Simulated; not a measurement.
# Elastic constants of GePt3: input and output

Theory: DFT PBEsol, scalar-relativistic, plane waves, PAW.

Launched with:
```bash
dft run input.yaml --threads 4 --pin off --max-ram 12288MiB --backend cpu --events-out ev --progress --plain --runs-dir out
```

Input (bare energies are in eV):
```yaml
crystal:
  lattice:
    - [3.9164356299, -3.9092209542, 0.0500523636]
    - [3.9164356299, 3.9092209542, 0.0500523636]
    - [-3.8574047724, 0.0, 3.8913422809]
  atoms:
    - { symbol: Ge, position: [0.2697223394, 0.2697223394, 0.498306492] }
    - { symbol: Ge, position: [0.7302776606, 0.7302776606, 0.501693508] }
    - { symbol: Pt, position: [0.2646798172, 0.7353201828, 0.5] }
    - { symbol: Pt, position: [0.7353201828, 0.2646798172, 0.5] }
    - { symbol: Pt, position: [0.7187910764, 0.7187910764, 0.0436549332] }
    - { symbol: Pt, position: [0.2812089236, 0.2812089236, 0.9563450668] }
    - { symbol: Pt, position: [0.8019275828, 0.1980724172, 0.0] }
    - { symbol: Pt, position: [0.1980724172, 0.8019275828, 0.0] }
basis:
  ecutwfc: 420
kpoints:
  mp_grid: { grid: [8, 8, 10] }
hamiltonian:
  xc: pbesol
scf:
  occupations: { method: fermi_dirac, width: 0.15 }
output:
  forces: true
  stress: true
  eigenvalues: true
elastic:
  mode: clamped_ion
  amplitude: 0.005
  stencil: two_point
```

From the output:
```
--- Elastic constants: 6 strain directions × 2 members + reference (group order 4) ---
  dense FFT box of the reference and of every strained cell: 40×40×40
  strains applied: 11, 22, 33, 23, 13, 12; error gains: componentwise 1.00 (the most a stress slope's error grows in a printed constant), spectral 1.00 (1 for all six strains in a standard setting)
  C = ∂σ_k/∂η_j (tension-positive GPa; Voigt order 11 22 33 23 13 12):
       309.247    187.017    206.915      0.000    -19.493      0.000
       187.019    313.836    205.160      0.000     19.548      0.000
       206.890    205.131    340.004      0.000    -16.795      0.000
        -0.000     -0.000     -0.000     88.658      0.000     -2.048
       -19.503     19.556    -16.798      0.000     92.853     -0.000
         0.000     -0.000      0.000     -2.051     -0.000     76.975
  reference stress σ⁰ (GPa):      0.002      0.004      0.001     -0.000      0.001     -0.000
  C* (energy form; C + prestress term) asymmetry max|C*_kj − C*_jk| = 3.204e-2 GPa — a small one proves nothing (zero by symmetry where the batch's group is 432, −43m or m−3m); a large one is finite-difference/SCF noise where every solve ...
  moduli (Voigt/Reuss/Hill, GPa): K = 240.14/238.50/239.32   G = 75.97/70.88/73.42   E = 199.83   ν = 0.361
  mechanically stable: yes (min eigenvalue of sym C = 74.16 GPa)
  strain η (Voigt 11):  stress-route row diagonal C_11 = 309.25 GPa, energy-path curvature d²(F+E_count+ΔE)/dδ²/Ω₀ = 309.23 GPa
         δ    σ_11 (GPa) F (eV) n_scf n_hpsi n_pw
    -5.000e-3      -1.5721      -82812.7426090      10  275524   2364
     5.000e-3       1.5204      -82812.7426635       8  215095   2386
  strain η (Voigt 22):  stress-route row diagonal C_22 = 313.84 GPa, energy-path curvature d²(F+E_count+ΔE)/dδ²/Ω₀ = 313.87 GPa
         δ    σ_22 (GPa) F (eV) n_scf n_hpsi n_pw
    -5.000e-3      -1.5931      -82812.7425800      10  274022   2370
     5.000e-3       1.5453      -82812.7426127       8  215108   2386
  strain η (Voigt 33):  stress-route row diagonal C_33 = 340.00 GPa, energy-path curvature d²(F+E_count+ΔE)/dδ²/Ω₀ = 339.97 GPa
         δ    σ_33 (GPa) F (eV) n_scf n_hpsi n_pw
    -5.000e-3      -1.7291      -82812.7423111      10  276646   2364
     5.000e-3       1.6709      -82812.7423816       8  221227   2387
  strain η (Voigt 23):  stress-route row diagonal C_44 = 88.66 GPa, energy-path curvature d²(F+E_count+ΔE)/dδ²/Ω₀ = 88.68 GPa
         δ    σ_23 (GPa) F (eV) n_scf n_hpsi n_pw
    -5.000e-3      -0.4433      -82812.7447140      10  479302   2376
     5.000e-3       0.4433      -82812.7447140       8  372236   2376
  strain η (Voigt 13):  stress-route row diagonal C_55 = 92.85 GPa, energy-path curvature d²(F+E_count+ΔE)/dδ²/Ω₀ = 92.84 GPa
         δ    σ_13 (GPa) F (eV) n_scf n_hpsi n_pw
    -5.000e-3      -0.4624      -82812.7446744      10  273741   2374
     5.000e-3       0.4662      -82812.7446654       8  219183   2375
  strain η (Voigt 12):  stress-route row diagonal C_66 = 76.97 GPa, energy-path curvature d²(F+E_count+ΔE)/dδ²/Ω₀ = 76.99 GPa
         δ    σ_12 (GPa) F (eV) n_scf n_hpsi n_pw
    -5.000e-3      -0.3849      -82812.7448234       9  459079   2380
     5.000e-3       0.3849      -82812.7448234       8  376906   2380
```

Time: 3.5 min on 4 threads of Intel(R) Xeon(R) 6975P-C (Granite Rapids), with other jobs on the host, peak memory 2.9 GiB.

In a metal, frequencies and elastic constants depend on the k mesh and the smearing, soft modes and shear constants most. Spin–orbit coupling is left out, which can shift energies with elements as heavy as these.

Clamped-ion constants are upper bounds: once the atoms relax, a strain can turn out softer or unstable.